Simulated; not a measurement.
**Varying the input for BaCd**

All trials start from this input:

```yaml
crystal:
  lattice:
    - [4.2519734, 0.0, 0.0]
    - [0.0, 4.2519734, 0.0]
    - [0.0, 0.0, 4.2519734]
  atoms:
    - { symbol: Ba, position: [0.0, 0.0, 0.0] }
    - { symbol: Cd, position: [0.5, 0.5, 0.5] }
basis:
  ecutwfc: 420
kpoints:
  mp_grid: { grid: [4, 4, 4] }
hamiltonian:
  xc: pbe
scf:
  occupations: { method: gaussian, width: 0.1 }
output:
  forces: true
  stress: true
  eigenvalues: true
```

Command:

```bash
dft run input.yaml --threads 1 --pin off --max-ram 1331MiB --backend cpu --events-out ev --progress --plain --runs-dir out
```

The run converges in 6 SCF iterations on 10 irreducible k-points: pressure -0.05 GPa, no gap.

These settings were drawn at random to show what each does; none of the numbers is a converged property of the crystal. Each trial's input is given as a difference from the reference's; energies are extrapolated to zero smearing where there is one, and pressure is positive in compression.

Trial 1:

```diff
 basis:
-  ecutwfc: 420
+  ecutwfc: 370
 scf:
-  occupations: { method: gaussian, width: 0.1 }
+  occupations: { method: cold, width: 0.11 }
```

The run converges in 5 SCF iterations on 10 irreducible k-points: energy 2.34 meV per atom above the reference, pressure -0.01 GPa, no gap. It warns that the cutoff lies under the recommended one, 420 eV for these potentials.

Trial 2:

```diff
 basis:
-  ecutwfc: 420
+  ecutwfc: 260
 kpoints:
-  mp_grid: { grid: [4, 4, 4] }
+  mp_grid: { grid: [4, 3, 3] }
 hamiltonian:
-  xc: pbe
+  xc: lda
 scf:
-  occupations: { method: gaussian, width: 0.1 }
+  occupations: { method: tetrahedron }
+  lower_state_search: "off"
```

The run converges in 7 SCF iterations on 9 irreducible k-points: pressure -2.34 GPa, no gap. It warns that the printed bands weren't solved further after the SCF; that the cutoff lies under the recommended one, 420 eV for these potentials; that the mesh lowers the symmetry; that forces and stress under tetrahedra may miss the energy's slope.

Wall time of the runs with 2 atoms in the input: LDA single point, 2 s; PBE single point (2 runs), 2.7 to 4 s each. They ran on one thread (processor not recorded). This isn't a like-for-like benchmark. The program was a development build.
